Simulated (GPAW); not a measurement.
Crystal: NbCo2.

```
CELL_PARAMETERS angstrom
0.00000 3.38700 3.38700
3.38700 0.00000 3.38700
3.38700 3.38700 0.00000
ATOMIC_POSITIONS crystal
Nb 0.75000 0.75000 0.75000
Nb 0.50000 0.50000 0.50000
Co 0.12500 0.62500 0.12500
Co 0.12500 0.12500 0.62500
Co 0.62500 0.12500 0.12500
Co 0.12500 0.12500 0.12500
```

| Property | Result |
| --- | --- |
| Program | GPAW 26.7.0 |
| Task | relaxation of cell and atoms |
| Functional | PBEsol |
| Dispersion | D3(BJ)+ATM |
| Potentials or basis | PAW data sets generated in the run's folder for this functional |
| Cutoff | 600 eV |
| Basis | pw |
| k mesh | 5 × 5 × 5 |
| Occupations | fermi-dirac, width 0.05 eV |
| Spin | collinear spin, ferromagnetic start |
| Starting moments | [0.0, 0.0, 2.0, 2.0, 2.0, 2.0] μB |

At the start: pressure -17.5 GPa; volume 12.95 Å³/atom.

Q: Where does the relaxation end?

A: Over 4 steps the energy falls by 50.3 meV/atom and the volume is 12.01 Å³/atom (-7.3 %); space group Fd-3m (No. 227, to 0.05 Å); moment 1.11 μB per cell.

The path:
| step | energy change (eV) | largest force (eV/Å) | pressure (GPa) | volume (Å³) |
| --- | --- | --- | --- | --- |
| 1 | 0.0000 | 0.0000 | -17.47 | 77.71 |
| 2 | -0.0758 | 0.0000 | -15.52 | 76.93 |
| 3 | -0.2951 | 0.0001 | 2.00 | 71.48 |
| 4 | -0.3016 | 0.0001 | -0.17 | 72.04 |

Final structure:
```
CELL_PARAMETERS angstrom
0.00000 3.30260 3.30260
3.30260 0.00000 3.30260
3.30260 3.30260 0.00000
ATOMIC_POSITIONS crystal
Nb 0.75000 0.75000 0.75000
Nb 0.50000 0.50000 0.50000
Co 0.12500 0.62500 0.12500
Co 0.12500 0.12500 0.62500
Co 0.62500 0.12500 0.12500
Co 0.12500 0.12500 0.12500
```

Caveat: each step starts from the last one's moments, so a moment once lost doesn't come back; the real-space grid changes only in steps as the cell moves; pairwise dispersion overbinds metals, which lowers pressure and volume.

Time and hardware: the GPAW run behind this (6 atoms in its input) needed 9.2 min on one thread of Arm Neoverse V1. The host was shared with other jobs.
